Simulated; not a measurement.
TiPd: relaxation of cell and atoms with BLYP+D3(BJ)

Crystal: TiPd.

```
Pd Ti
1.0
     3.18000    0.00000    0.00000
     0.00000    3.18000    0.00000
     0.00000    0.00000    3.18000
Pd Ti
1 1
Cartesian
  0.0000 0.0000 0.0000
  1.5900 1.5900 1.5900
```

```
Program             : unnamed code
Task                : relaxation of cell and atoms
Functional          : BLYP
Dispersion          : D3(BJ)
Potentials or basis : built-in PAW
Cutoff              : 420 eV (not typed: the program's choice for these potentials)
k mesh              : 8 × 8 × 8
Occupations         : fermi-dirac, width 0.05 eV
Spin                : no spin polarisation
```

- Relaxed volume: 15.08 Å³/atom
- Relaxed cell: a = 3.113 Å, b = 3.113 Å, c = 3.113 Å, α = 90.00°, β = 90.00°, γ = 90.00°
- Space group after relaxing (to 0.05 Å): Pm-3m (No. 221)
- Energy gained by relaxing: 31.7 meV/atom
- Ionic steps: 5
- Pressure after relaxing: 0.0 GPa

Step by step:
| step | energy change (eV) | largest force (eV/Å) | volume (Å³) |
| --- | --- | --- | --- |
| 1 | 0.0000 | 0.0000 | 32.16 |
| 2 | -0.0632 | 0.0000 | 30.39 |
| 3 | -0.0642 | 0.0000 | 30.13 |
| 4 | -0.0642 | 0.0000 | 30.16 |
| 5 | -0.0635 | 0.0000 | 30.16 |

Final structure:
```
CELL_PARAMETERS angstrom
3.11277 0.00000 0.00000
0.00000 3.11277 0.00000
0.00000 0.00000 3.11277
ATOMIC_POSITIONS crystal
Pd 0.00000 0.00000 0.00000
Ti 0.50000 0.50000 0.50000
```

It took 1.4 s on 2 threads of AMD EPYC 9R45 96-Core Processor (Zen 5), with other jobs on the host, peak memory 0.39 GiB.

Caveat: the plane-wave basis is chosen anew once the cell has moved, so the energies of steps on either side of that aren't comparable; the PAW data sets come from PBE, with cores solved anew for the run's functional, which leaves a small shift of forces and pressure.
